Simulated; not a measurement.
## WS2 under changes of volume

One of the cells (49.592 Å³/atom); the others are scaled copies at fixed shape and fractional positions:

```xyz
3
Lattice="3.1835 0.0000 0.0000 -1.5918 2.7570 0.0000 0.0000 0.0000 16.9506" Properties=species:S:1:pos:R:3 pbc="T T T"
W     0.0000    0.0000    0.0000
S     0.0000    1.8380    1.5595
S     0.0000    1.8380   15.3911
```

* Program: an electronic-structure code
* Functional: r2SCAN
* Potentials or basis: all-electron LAPW, scalar-relativistic
* Cutoff: 259 eV (chosen from the basis error)
* Basis error allowed: 0.002 eV/atom
* k mesh: 10 × 10 × 2
* Occupations: fermi-dirac, width 0.05 eV
* Spin: no spin polarisation

| volume (Å³/atom) | energy over the lowest point (meV/atom) | gap on the mesh (eV) | largest force (eV/Å) |
| --- | --- | --- | --- |
| 46.616 | 35.25 | 2.29 | 1.209 |
| 47.608 | 14.71 | 2.22 | 0.766 |
| 48.600 | 3.26 | 2.16 | 0.357 |
| 49.592 | 0.00 | 2.09 | 0.021 |
| 50.583 | 4.08 | 2.03 | 0.372 |
| 51.575 | ? | ? | ? |
| 52.567 | 31.35 | 1.92 | 0.996 |

**Question.** What does the run at 51.575 Å³/atom give?

**Answer.** Energy over the lowest point 14.77 meV/atom; gap on the mesh 1.97 eV; largest force 0.696 eV/Å.

Worked out: A Birch-Murnaghan fit of order 3 (a polynomial in V^(-2/3)) to the other rows has its minimum at 49.52 Å³/atom with B0 = V·E''(V) = 60 GPa and B' = 4.4 at fixed shape and positions, which overstates the stiffness. It gives 14.75 meV/atom at 51.575 Å³/atom, against the run's 14.77. A straight line through the other rows of the gap, of slope -3.09 eV per unit of ln V, gives 1.97 eV, against the run's 1.97.

Energies are extrapolated to zero smearing.

Caveats: spin-orbit coupling is left out, which moves the levels of the heavy elements.

A mesh can miss the band edges.

The runs don't all hold the same shells in valence.

Time and hardware: 7 timed runs behind this (r2SCAN single point; inputs of 3 atoms) took 35 to 39 s of wall time each (median 38 s), on 2 threads of Arm Neoverse V1. Launch command: `dft run input.yaml --threads 2 --pin off --max-ram 8192MiB --backend cpu --events-out ev --progress --plain --runs-dir out`. The hosts were shared, and the program was a development build.
